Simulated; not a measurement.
Space group Fm-3m (No. 225). a = 4.146 Å, b = 4.146 Å, c = 4.146 Å, α = 90.00°, β = 90.00°, γ = 90.00°
```json
{"atom": "Cr", "site": "4a", "symmetry": "m-3m", "x": "0.0000", "y": "0.0000", "z": "0.0000"}
{"atom": "N", "site": "4b", "symmetry": "m-3m", "x": "0.5000", "y": "0.0000", "z": "0.0000"}
```

Equation of state of this CrN structure (not necessarily the ground state), with shape and atoms relaxed at each volume where symmetry leaves them free. It has no gap at any of these volumes. These are results of an electronic-structure code, DFT PBE, scalar-relativistic, plane waves, PAW, not measurements.

Settings: cutoff 420 eV, Γ-centred mesh 18×18×18 on the computed 2-atom cell, Gaussian smearing of 0.10 eV; collinear spin.

| V (Å³/atom) | E − E(largest V) (meV/atom) | P (GPa) |
| --- | --- | --- |
| 7.841 | 40.61 | 30.29 |
| 8.109 | -0.18 | 20.73 |
| 8.376 | -27.79 | 13.10 |
| 8.643 | -43.73 | 6.30 |
| 8.911 | -48.87 | 0.00 |
| 9.178 | -44.53 | -5.47 |
| 9.445 | -31.11 | -10.95 |
| 9.802 | 0.00 | -16.97 |

**Question.** Fit a third-order Birch–Murnaghan equation to E(V).

**Answer.** V0 = 8.92 Å³/atom, B0 = 197 GPa, B0' = 2.0.

The cell holds one magnetic atom, so it can only be ferromagnetic; an antiferromagnetic order may lie lower.

Wall time of the runs with 2 atoms in the input, where recorded: PBE single point (7 runs), 9.7 to 12 s each; PBE cell relaxation, 35 s. They ran on one thread of Arm Neoverse V1. This isn't a like-for-like benchmark. The hosts were shared with other jobs. The program was a development build.
